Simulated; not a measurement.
## Cu₃Pd: hydrostatic pressure series

Method: DFT PBEsol, scalar-relativistic, plane waves, PAW. (420 eV cutoff, 12×12×12 k-mesh, Gaussian smearing of 0.10 eV, no spin polarisation)

The relaxed crystal:

```
Cu Pd
1.0
     3.65395    0.00000    0.00000
     0.00000    3.65395    0.00000
     0.00000    0.00000    3.65395
Cu Pd
3 1
Direct
  0.00000 0.50000 0.50000
  0.50000 0.00000 0.50000
  0.50000 0.50000 0.00000
  0.00000 0.00000 0.00000
```

Cell and atoms are relaxed at each pressure within the symmetry of the start, at zero temperature, so transitions that lower the symmetry aren't seen. The k-mesh given is that at zero pressure and may differ at others. a, b and c are the lengths of the cell vectors above.

```
P (GPa) V (Å³/atom) V/V0  a (Å) b (Å) c (Å)
     -1        12.27  1.006  3.661  3.661  3.661
      0        12.20  1.000  3.654  3.654  3.654
      1        12.13  0.994  3.647  3.647  3.647
      4        11.94  0.979  3.628  3.628  3.628
     12        11.51  0.944  3.584  3.584  3.584
     25        10.96  0.899  3.526  3.526  3.526
     50        10.20  0.836  3.443  3.443  3.443
     90         9.39  0.770  3.349  3.349  3.349
```

Task: What bulk modulus and pressure derivative fit these points?

Result: A third-order Birch–Murnaghan fit gives B0 = 179 GPa and B0' = 5.0.

Run times: 8 of the runs behind this (inputs of 4 atoms) needed 22 to 43 s of wall time each (median 37 s), on one thread of Arm Neoverse V1 or Arm Neoverse V2. Of these: PBEsol cell relaxation, 41 s. Launch command of the longest: `dft run input.yaml --threads 1 --pin off --max-ram 2560MiB --backend cpu --events-out ev --progress --plain --runs-dir out`. The hosts were shared, and the program was a development build.
